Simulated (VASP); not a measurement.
# SnS (F-43m) in VASP: a series of runs

One crystal, SnS, is run at these levels: PBE0; tasks: single point.

All numbers are computed with VASP 6.6.1; they aren't measurements. Logs are shortened: lines on timing, memory, paths and dates and some standing lists are left out, and cuts for length are marked.

## (1) The structure

Symmetry: F-43m, No. 216, cubic system. The conventional cell has a = 6.530 Å, b = 6.530 Å, c = 6.530 Å, α = 90.00°, β = 90.00°, γ = 90.00°. Sn (site symmetry -43m) has 4 S at 2.83 Å as nearest neighbours. Around S (site symmetry -43m) lie 4 Sn at 2.83 Å.

Measurements of this composition are mostly on another form, of space group No. 62.

## (2) Single point, PBE0

POSCAR

```
SnS
1.0
    0.0000000000      3.2651420000      3.2651420000
    3.2651420000      0.0000000000      3.2651420000
    3.2651420000      3.2651420000      0.0000000000
Sn S
1 1
Direct
    0.0000000000      0.0000000000      0.0000000000
    0.2500000000      0.2500000000      0.2500000000
```

INCAR.step1

```
SYSTEM = SnS
PREC = Accurate ; ENCUT = 400
EDIFF = 1E-5 ; ISMEAR = 0
SIGMA = 0.01 ; LREAL = .False.
LASPH = .True. ; NELM = 100
ALGO = Normal ; ISIF = 2
LWAVE = .True. ; LCHARG = .False.
NKRED = 1 ; NBANDS = 18
GGA = PE
```

INCAR.step2

```
SYSTEM = SnS
PREC = Accurate ; ENCUT = 400
EDIFF = 1E-6 ; ISMEAR = 0
SIGMA = 0.01 ; LREAL = .False.
LASPH = .True. ; NELM = 100
ALGO = Normal ; ISIF = 2
LWAVE = .False. ; LCHARG = .False.
GGA = PE ; LHFCALC = .True.
AEXX = 0.25 ; PRECFOCK = Normal
NKRED = 1 ; NBANDS = 18
ISTART = 1
```

KPOINTS

```
regular mesh
0
Gamma
  3 3 3
  0 0 0
```

Potentials or basis: VASP PAW PBE potentials, release 64 (Sn_d, S).

On the command line:

```sh
cat potpaw_PBE.64/Sn_d/POTCAR potpaw_PBE.64/S/POTCAR > POTCAR
cp INCAR.step1 INCAR
mpirun -np 1 vasp_std > vasp.out
cp INCAR.step2 INCAR
mpirun -np 1 vasp_std > vasp.out
```

OUTCAR:

```text
SYSTEM = SnS
   PREC = Accurate
   ENCUT = 400
   EDIFF = 1E-6
   ISMEAR = 0
   LREAL = .False.
   LASPH = .True.
   NELM = 100
   ISIF = 2
   GGA = PE
   LHFCALC = .True.
   AEXX = 0.25
   PRECFOCK = Normal
   NKRED = 1
   ISTART = 1

 Found      4 irreducible k-points:

 Following reciprocal coordinates:
            Coordinates               Weight
  0.000000  0.000000  0.000000      1.000000
  0.333333  0.000000  0.000000      8.000000
  0.333333  0.333333  0.000000      6.000000
 -0.333333  0.333333  0.000000     12.000000
   k-points           NKPTS =      4   k-points in BZ     NKDIM =     27   number of bands    NBANDS=     18
   number of dos      NEDOS =    301   number of ions     NIONS =      2
   total plane-waves  NPLWV =  27000
   dimension x,y,z NGX =    30 NGY =   30 NGZ =   30
   dimension x,y,z NGXF=    60 NGYF=   60 NGZF=   60
   ions per type =               1   1
   NGX,Y,Z   is equivalent  to a cutoff of  10.80, 10.80, 10.80 a.u.
   NGXF,Y,Z  is equivalent  to a cutoff of  21.60, 21.60, 21.60 a.u.
 SYSTEM =  SnS
   PREC   = accura    normal or accurate (medium, high low for compatibility)
   ISTART =      1    job   : 0-new  1-cont  2-samecut
   ICHARG =      0    charge: 1-file 2-atom 10-const
   ISPIN  =      1    spin polarized calculation?
   LNONCOLLINEAR =      F non collinear calculations
   LSORBIT =      F    spin-orbit coupling
   LASPH  =      T    aspherical Exc in radial PAW
   ENCUT  =  400.0 eV  29.40 Ry    5.42 a.u.   7.53  7.53  7.53*2*pi/ulx,y,z
   NELM   =    100;   NELMIN=  2; NELMDL=  0     # of ELM steps
   EDIFF  = 0.1E-05   stopping-criterion for ELM
   LREAL  =      F    real-space projection
   EDIFFG = 0.1E-04   stopping-criterion for IOM
   NSW    =      0    number of steps for IOM
   IBRION =     -1    ionic relax: 0-MD 1-quasi-New 2-CG
   NFREE  =      0    steps in history (QN), initial steepest desc. (CG)
   ISIF   =      2    stress and relaxation
   ISYM   =      3    0-nonsym 1-usesym 2-fastsym
   POTIM  = 0.5000    time-step for ionic-motion
   TEBEG  =    0.0;   TEEND  =   0.0 temperature during run
   PSTRESS=    0.0 pullay stress
   NELECT =      20.0000    total number of electrons
   NUPDOWN=      -1.0000    fix difference up-down
   EMIN   =  10.00;   EMAX   =-10.00  energy-range for DOS
   EFERMI =   0.00;   METHOD = LEGACY
   ISMEAR =     0;   SIGMA  =   0.01  broadening in eV -4-tet -1-fermi 0-gaus
   EFERMI_NEDOS =   21; number of points for ismear=-14 and -15
   IALGO  =     38    algorithm
   IMIX   =      1    mixing-type and parameters
     AMIX     =   0.40;   BMIX     =  1.00
     AMIX_MAG =   1.60;   BMIX_MAG =  1.00
  volume/ion in A,a.u.               =      34.81       234.91
  Fermi-wavevector in a.u.,A,eV,Ry     =   1.080205  2.041291 15.875854  1.166842
  Thomas-Fermi vector in A             =   2.216190
   LORBIT       =      0    0 simple, 1 ext, 2 COOP (PROOUT), +10 PAW based schemes
   GGA     = PE    functional components
   LHFCALC =     T    Hartree Fock is set to
   PRECFOCK=normal    Normal, Fast or Accurate (Low or Medium for compatibility)
   ENCUT4O =  -1.0   cutoff for four orbital integrals eV
   NKREDX  =     1    reduce k-point grid by
   NKREDY  =     1    reduce k-point grid by
   NKREDZ  =     1    reduce k-point grid by
   AEXX    =    0.2500 exact exchange contribution
   HFSCREEN=    0.0000 screening length (either q_TF or 0.3 A-1)
   HFSCREENC=   0.0000 screening length for correlation (either q_TF or 0.3 A-1)
   ENCUTFOCK=  -1.0 apply spherical cutoff to Coloumb kernel
   IVDW    =     0    specifies the selected vdW correction
   LEPSILON=     F    determine dielectric tensor
   LRPA    =     F    only Hartree local field effects (RPA)
 non-spin polarized calculation
 Gauss-broadening in eV      SIGMA  =   0.01
  energy-cutoff  :      400.00
  volume of cell :       69.62
 maximum number of plane-waves:      1276
 NGX is ok and might be reduce to    30
  NGX = 24; NGY = 24; NGZ = 24

 number of electron      20.0000016 magnetization

 Free energy of the ion-electron system (eV)
  ---------------------------------------------------
  ext. energy  EPLUGINS =         0.00000000
  ---------------------------------------------------
  free energy    TOTEN  =       -11.02626968 eV

  energy without entropy =      -11.02626968  energy(sigma->0) =      -11.02626968

 E-fermi :   2.3258     XC(G=0):  -6.3059

 val. band max:        2.2086388778   @ k =  -0.3333   0.3333   0.0000
 cond. band min:       4.3045077916   @ k =   0.3333   0.3333   0.0000
 fundamental gap:      2.0958689137
 Fermi energy:         2.3257666000

 k-point     1 :       0.0000    0.0000    0.0000
  band No.  band energies     occupation
      1     -21.1666      2.00000
      2     -21.1666      2.00000
      3     -21.1666      2.00000
      4     -21.1489      2.00000
      5     -21.1489      2.00000
      6     -11.8339      2.00000
      7      -2.6474      2.00000
      8      -0.0643      2.00000
      9      -0.0643      2.00000
     10      -0.0643      2.00000
     11       5.8526      0.00000
     12       5.8526      0.00000
     13       5.8526      0.00000
     14       9.4368      0.00000
     15      12.0530      0.00000
     16      12.0530      0.00000
     17      13.3325      0.00000
     18      13.3325      0.00000

 k-point     2 :       0.3333    0.0000    0.0000
  band No.  band energies     occupation
      1     -21.1689      2.00000
      2     -21.1633      2.00000
      3     -21.1633      2.00000
      4     -21.1483      2.00000
      5     -21.1483      2.00000
      6     -11.4150      2.00000
      7      -4.5886      2.00000
      8      -0.4654      2.00000
      9      -0.4654      2.00000
     10       0.5913      2.00000
     11       6.4843      0.00000
     12       6.4843      0.00000
     13       6.5148      0.00000
     14      10.8508      0.00000
     15      11.5245      0.00000
     16      11.5245      0.00000
     17      13.2748      0.00000
     18      15.9554      0.00000

 k-point     3 :       0.3333    0.3333    0.0000
  band No.  band energies     occupation
      1     -21.1742      2.00000
      2     -21.1592      2.00000
      3     -21.1592      2.00000
      4     -21.1513      2.00000
      5     -21.1466      2.00000
      6     -11.2686      2.00000
      7      -4.8466      2.00000
      8      -1.0552      2.00000
      9      -1.0552      2.00000
     10       1.9203      2.00000
     11       4.3045      0.00000
     12       7.9058      0.00000
     13       7.9058      0.00000
     14       9.1597      0.00000
     15      12.8620      0.00000
     16      13.2738      0.00000
     17      15.3041      0.00000
     18      15.3041      0.00000

 k-point     4 :      -0.3333    0.3333    0.0000
  band No.  band energies     occupation
      1     -21.1721      2.00000
      2     -21.1602      2.00000
      3     -21.1591      2.00000
      4     -21.1497      2.00000
      5     -21.1477      2.00000
      6     -11.0902      2.00000
      7      -5.2399      2.00000
      8      -1.8575      2.00000
      9      -0.9432      2.00000
     10       2.2086      2.00000
     11       5.8250      0.00000
     12       7.2317      0.00000
     13       7.6519      0.00000
     14       9.6818      0.00000
     15      11.6930      0.00000
     16      12.9274      0.00000
     17      14.9932      0.00000
     18      15.7378      0.00000

------------------------ aborting loop because EDIFF is reached ----------------------------------------

  FORCE on cell =-STRESS in cart. coord.  units (eV):
  Direction    XX          YY          ZZ          XY          YZ          ZX
  --------------------------------------------------------------------------------------
  -------------------------------------------------------------------------------------
  Total       -0.7046970     -0.7046970     -0.7046970      0.0000000      0.0000000     -0.0000000
  in kB      -16.2172351    -16.2172351    -16.2172351      0.0000000      0.0000000     -0.0000000
  external PRESSURE =     -16.2172351 kB  Pullay stress =       0.0000000 kB

 VOLUME and BASIS-vectors are now :
 -----------------------------------------------------------------------------
  energy-cutoff  :      400.00
  volume of cell :       69.62
      direct lattice vectors                 reciprocal lattice vectors
     0.000000000  3.265142000  3.265142000    -0.153132697  0.153132697  0.153132697
     3.265142000  0.000000000  3.265142000     0.153132697 -0.153132697  0.153132697
     3.265142000  3.265142000  0.000000000     0.153132697  0.153132697 -0.153132697

 POSITION                                       TOTAL-FORCE (eV/Angst)
 -----------------------------------------------------------------------------------
      0.00000      0.00000      0.00000         0.000000      0.000000      0.000000
      1.63257      1.63257      1.63257        -0.000000     -0.000000     -0.000000
 -----------------------------------------------------------------------------------
    total drift:                               -0.000039     -0.000008     -0.000001

  FREE ENERGIE OF THE ION-ELECTRON SYSTEM (eV)
  ---------------------------------------------------
  free  energy   TOTEN  =       -11.0262696815 eV

  energy  without entropy=      -11.0262696815  energy(sigma->0) =      -11.02626968
```

Run time: 84 s. Hardware: 1 thread of Intel Xeon Platinum 8259CL at 2.50GHz (Skylake/Cascade Lake), shared host; peak memory 0.16 GiB.

The run converged, but some of its settings lie outside the range that counts as converged, so its numbers aren't taken as properties of the crystal.

What came out:

| Item | Value |
| --- | --- |
| Free energy | -11.0263 eV |
| Pressure | -1.6 GPa |
| Band gap on the k mesh | 2.10 eV, indirect (least direct gap 2.38 eV) |

Caveat: the k mesh is coarse (spacing up to 0.56 Å⁻¹), so the values aren't converged, least of all with exact exchange; the PAW data sets were made with another functional, which shifts forces and pressure a little; spin-orbit coupling is left out, which moves the levels of the heavy elements; an odd mesh through Γ misses points on the zone boundary, where band edges often lie.

## (3) Single point, PBE0

POSCAR is that of step 2.

Changes to INCAR.step1 since step 2:

```diff
@@ -1,3 +1,3 @@
 SYSTEM = SnS
-PREC = Accurate ; ENCUT = 400
+PREC = Accurate ; ENCUT = 520
 EDIFF = 1E-5 ; ISMEAR = 0
```

INCAR.step2

```
SYSTEM = SnS
PREC = Accurate ; ENCUT = 520
EDIFF = 1E-6 ; ISMEAR = 0
SIGMA = 0.01 ; LREAL = .False.
LASPH = .True. ; NELM = 100
ALGO = Normal ; ISIF = 2
LWAVE = .False. ; LCHARG = .False.
GGA = PE ; LHFCALC = .True.
AEXX = 0.25 ; PRECFOCK = Fast
NKRED = 1 ; NBANDS = 18
ISTART = 1
```

KPOINTS is that of step 2.

Potentials or basis: VASP PAW PBE potentials, release 64 (Sn_d, S).

On the command line:

```sh
cat potpaw_PBE.64/Sn_d/POTCAR potpaw_PBE.64/S/POTCAR > POTCAR
cp INCAR.step1 INCAR
mpirun -np 1 vasp_std > vasp.out
cp INCAR.step2 INCAR
mpirun -np 1 vasp_std > vasp.out
```

Wall time 81 s (1 thread of Intel Xeon Platinum 8259CL at 2.50GHz (Skylake/Cascade Lake), shared host); peak memory 0.2 GiB.

The run converged, but some of its settings lie outside the range that counts as converged, so its numbers aren't taken as properties of the crystal.

Results:

```
Free energy            : -11.0263 eV
Pressure               : -1.6 GPa
Band gap on the k mesh : 2.10 eV, indirect (least direct gap 2.38 eV)
```

Caveat: the k mesh is coarse (spacing up to 0.56 Å⁻¹), so the values aren't converged, least of all with exact exchange; the PAW data sets were made with another functional, which shifts forces and pressure a little; spin-orbit coupling is left out, which moves the levels of the heavy elements; an odd mesh through Γ misses points on the zone boundary, where band edges often lie.

## (4) Single point, PBE0

POSCAR is that of step 3.

INCAR.step1

```
SYSTEM = SnS
PREC = Accurate ; ENCUT = 400
EDIFF = 1E-5 ; ISMEAR = 0
SIGMA = 0.01 ; LREAL = .False.
LASPH = .True. ; NELM = 100
ALGO = Normal ; ISIF = 2
LWAVE = .True. ; LCHARG = .False.
NKRED = 2 ; NBANDS = 18
GGA = PE
```

INCAR.step2

```
SYSTEM = SnS
PREC = Accurate ; ENCUT = 400
EDIFF = 1E-6 ; ISMEAR = 0
SIGMA = 0.01 ; LREAL = .False.
LASPH = .True. ; NELM = 100
ALGO = Normal ; ISIF = 2
LWAVE = .False. ; LCHARG = .False.
GGA = PE ; LHFCALC = .True.
AEXX = 0.25 ; PRECFOCK = Fast
NKRED = 2 ; NBANDS = 18
ISTART = 1
```

KPOINTS

```
regular mesh
0
Gamma
  4 4 4
  0 0 0
```

On the command line:

```sh
cat potpaw_PBE.64/Sn_d/POTCAR potpaw_PBE.64/S/POTCAR > POTCAR
cp INCAR.step1 INCAR
mpirun -np 1 vasp_std > vasp.out
cp INCAR.step2 INCAR
mpirun -np 1 vasp_std > vasp.out
```

Wall time 47 s (1 thread of Intel Xeon Platinum 8259CL at 2.50GHz (Skylake/Cascade Lake), shared host); peak memory 0.17 GiB.

The run converged, but some of its settings lie outside the range that counts as converged, so its numbers aren't taken as properties of the crystal.

Results:

```yaml
Free_energy: -11.1881 eV
Pressure: -1.6 GPa
Band_gap_on_the_k_mesh: 1.55 eV, indirect (least direct gap 2.13 eV)
```

Caveat: the PAW data sets were made with another functional, which shifts forces and pressure a little; spin-orbit coupling is left out, which moves the levels of the heavy elements.

## (5) For comparison

An earlier run on the cell as given: functional PBE; potentials or basis VASP PAW PBE potentials, release 64 (Sn_d, S); cutoff 520 eV; k mesh 7 × 7 × 7; occupations fermi-dirac, width 0.05 eV; no spin polarisation.

* Pressure: -0.1 GPa
* Band gap on the k mesh: 0.40 eV, indirect (least direct gap 0.81 eV)
